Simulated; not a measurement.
A relaxation computed with an electronic-structure code, from input to last step.

```yaml
crystal:
  lattice:
    - [4.258, 0.0, 0.0]
    - [0.0, 4.258, 0.0]
    - [0.0, 0.0, 4.258]
  atoms:
    - { symbol: Cs, position: [0.5, 0.5, 0.5] }
    - { symbol: Au, position: [0.0, 0.0, 0.0] }
basis:
  ecutwfc: 420
kpoints:
  mp_grid: { grid: [6, 6, 6] }
hamiltonian:
  xc: pbe
scf:
  occupations: { method: gaussian, width: 0.02 }
output:
  forces: true
  stress: true
  eigenvalues: true
relax:
  adjacent_minimum: "off"
  f_tol: 0.005
  max_steps: 80
  cell: { stress_tol: 0.05 }
```

```bash
dft run input.yaml --threads 1 --pin off --max-ram 2560MiB --backend cpu --events-out ev --progress --plain --runs-dir out
```

All numbers below come from DFT PBE, scalar-relativistic, plane waves, PAW.

Of 5 frames 5 are shown, positions in Å and forces in eV/Å; the SCF threshold varies from step to step. Steps run on the plane waves of an earlier cell, with a Pulay correction in the pressure. The basis is chosen afresh for the last frame, the zero of the energies, and at times for earlier ones too; energy and pressure step there, also at an unchanged geometry.

```xyz
2
Lattice="4.2580 0.0000 0.0000 0.0000 4.2580 0.0000 0.0000 0.0000 4.2580" Properties=species:S:1:pos:R:3:forces:R:3 pbc="T T T" step=1 free_energy_over_end_meV_per_atom=9.24 pressure_GPa=1.00
Cs    2.1290    2.1290    2.1290    0.0000    0.0000    0.0000
Au    0.0000    0.0000    0.0000    0.0000    0.0000    0.0000
2
Lattice="4.2952 0.0000 0.0000 0.0000 4.2952 0.0000 0.0000 0.0000 4.2952" Properties=species:S:1:pos:R:3:forces:R:3 pbc="T T T" step=2 free_energy_over_end_meV_per_atom=4.16 pressure_GPa=0.63
Cs    2.1476    2.1476    2.1476    0.0000    0.0000    0.0000
Au    0.0000    0.0000    0.0000    0.0000    0.0000    0.0000
2
Lattice="4.3629 0.0000 0.0000 0.0000 4.3629 0.0000 0.0000 0.0000 4.3629" Properties=species:S:1:pos:R:3:forces:R:3 pbc="T T T" step=3 free_energy_over_end_meV_per_atom=0.23 pressure_GPa=0.08
Cs    2.1814    2.1814    2.1814    0.0000    0.0000    0.0000
Au    0.0000    0.0000    0.0000    0.0000    0.0000    0.0000
2
Lattice="4.3729 0.0000 0.0000 0.0000 4.3729 0.0000 0.0000 0.0000 4.3729" Properties=species:S:1:pos:R:3:forces:R:3 pbc="T T T" step=4 free_energy_over_end_meV_per_atom=0.17 pressure_GPa=0.01
Cs    2.1864    2.1864    2.1864    0.0000    0.0000    0.0000
Au    0.0000    0.0000    0.0000    0.0000    0.0000    0.0000
2
Lattice="4.3729 0.0000 0.0000 0.0000 4.3729 0.0000 0.0000 0.0000 4.3729" Properties=species:S:1:pos:R:3:forces:R:3 pbc="T T T" step=5 free_energy_over_end_meV_per_atom=0.00 pressure_GPa=0.00
Cs    2.1864    2.1864    2.1864    0.0000    0.0000    0.0000
Au    0.0000    0.0000    0.0000    0.0000    0.0000    0.0000
```

Time: 21 s on 1 thread of Intel(R) Xeon(R) Processor @ 2.50GHz (Skylake/Cascade Lake) (shared host), peak memory 0.38 GiB.

Spin–orbit coupling is left out, which can shift energies with elements as heavy as these.